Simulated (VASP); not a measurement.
The system is SrGaSnH.

```xyz
4
Lattice="4.4829 0.0000 0.0000 -2.2414 3.8823 0.0000 0.0000 0.0000 5.1912" Properties=species:S:1:pos:R:3 pbc="T T T"
Sn    0.0000    2.5882    2.3469
Sr    0.0000    0.0000    0.0000
Ga    2.2415    1.2941    3.1178
H     2.2415    1.2941    4.8621
```

```yaml
Program: VASP 6.6.1
Task: relaxation of cell and atoms
Functional: TPSS
Potentials_or_basis: VASP PAW PBE potentials, release 64 (Sn_d, Sr_sv, Ga_d, H)
Cutoff: 600 eV
k_mesh: 7 × 7 × 5
Occupations: gaussian, width 0.05 eV
Spin: no spin polarisation
```

At the start: pressure -1.0 GPa; volume 22.59 Å³/atom.

**Question.** How do energy, volume and symmetry change on relaxing?

**Answer.** Over 9 steps the energy falls by 2.2 meV/atom and the volume is 21.97 Å³/atom (-2.7 %); space group P3m1 (No. 156, to 0.05 Å).

The path:
```
step  energy change (eV)  largest force (eV/Å)  pressure (GPa)  volume (Å³)
   1              0.0000                0.0853           -1.03        90.35
   2             -0.0072                0.0622           -0.10        88.46
   3             -0.0073                0.0640            0.04        88.21
   4             -0.0081                0.0427            0.02        88.14
   5             -0.0087                0.0360           -0.02        87.98
   6             -0.0087                0.0316           -0.02        88.00
   7             -0.0088                0.0221            0.00        87.94
   8             -0.0089                0.0085            0.02        87.83
   9             -0.0089                0.0050           -0.01        87.88
```

Final structure:
```yaml
crystal:
  lattice:
    - [4.46144, 0.00000, 0.00000]
    - [-2.23072, 3.86372, 0.00000]
    - [0.00000, 0.00000, 5.09831]
  atoms:
    - { symbol: Sn, position: [0.33333, 0.66667, 0.45244] }
    - { symbol: Sr, position: [0.00000, 0.00000, 0.99925] }
    - { symbol: Ga, position: [0.66667, 0.33333, 0.59818] }
    - { symbol: H, position: [0.66667, 0.33333, 0.93943] }
```

Caveat: the PAW data sets were made with another functional, which shifts forces and pressure a little.

Cost: the TPSS cell relaxation behind this (4 atoms in its input) took 22 min of wall time on one MPI rank of Intel Xeon Platinum 8488C (Sapphire Rapids). Command: `mpirun -np 1 vasp_std > vasp.out`. The host was shared with other jobs, which can slow a run.
